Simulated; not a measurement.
## Donors, acceptors and traps in ZnSnO₃ (R3c)

Plane-wave DFT, PBE, scalar-relativistic PAW potentials, cutoff 420 eV, no spin-orbit coupling; collinear spin where a cell may carry moments. Host ZnSnO₃ (R3c), Kohn–Sham gap 1.10 eV. Supercells of the given numbers of host atoms, atoms relaxed at the host's cell, one site and start each; cells this small leave errors of tenths of an eV. Charged cells carry image-charge and alignment terms; levels count from the valence band top.

```csv
defect,host atoms,levels between neighbouring charges (eV)
Co on a Sn site (a),40,"(+1/0) 0.31, (0/-1) over the conduction bottom"
Fe on a Sn site (a),40,"(+1/0) 1.01, (0/-1) 0.79"
Mg on a Zn site (a),40,"(+1/0) under the valence top, (0/-1) over the conduction bottom"
Ni on a Sn site (a),40,"(+1/0) under the valence top, (0/-1) 1.04"
Sb on a Sn site (a),40,"(+1/0) over the conduction bottom, (0/-1) over the conduction bottom"
```

Task: Which charge does each defect take with the Fermi level 0.1 eV inside either band edge, and what does it do to the carriers?

Result: A charge q is lowest where E(q) + qE_F is least, so a level marks the Fermi energy at which two charges cost the same; where a level to a lower charge lies under the one before it, the charge between is skipped.
- Co on a Sn site (a): +1 near the valence top, 0 near the conduction bottom; deep donor (the potential alignment is flagged as doubtful, which leaves tenths of an eV).
- Fe on a Sn site (a): +1 near the valence top, -1 near the conduction bottom; amphoteric: it gives electrons in p-type and takes them in n-type material (partly filled band).
- Mg on a Zn site (a): 0 near the valence top, 0 near the conduction bottom; neutral across this gap.
- Ni on a Sn site (a): 0 near the valence top, 0 near the conduction bottom; neutral across this gap.
- Sb on a Sn site (a): +1 near the valence top, +1 near the conduction bottom; donor with its level within 0.2 eV of the conduction band or above it (partly filled band).

Where marked, a charge state leaves a partly filled band, of the host or of a defect level that is degenerate or spread by the small cell, so the level is doubtful. Only the charges computed compete, so others of either sign may be missing and a defect may be amphoteric. A level outside the gap means that the carrier costs less in a host band than on the defect. Shallow levels can't be resolved in cells this small, and a functional that widens the gap moves the band edges away from deep levels, so a level near an edge here may be deep in the real crystal. Semilocal functionals also spread out holes that halides and oxides trap on one or two anions, so an impurity found neutral here can still trap a hole.

Spin-orbit coupling, left out, matters for the members with heavy elements.

Cost: about 210 core-minutes for the runs cited, on Arm Neoverse V2, Intel Xeon Platinum 8488C (Sapphire Rapids), Intel Xeon Platinum 8175M (Skylake/Cascade Lake) and other processors (shared hosts).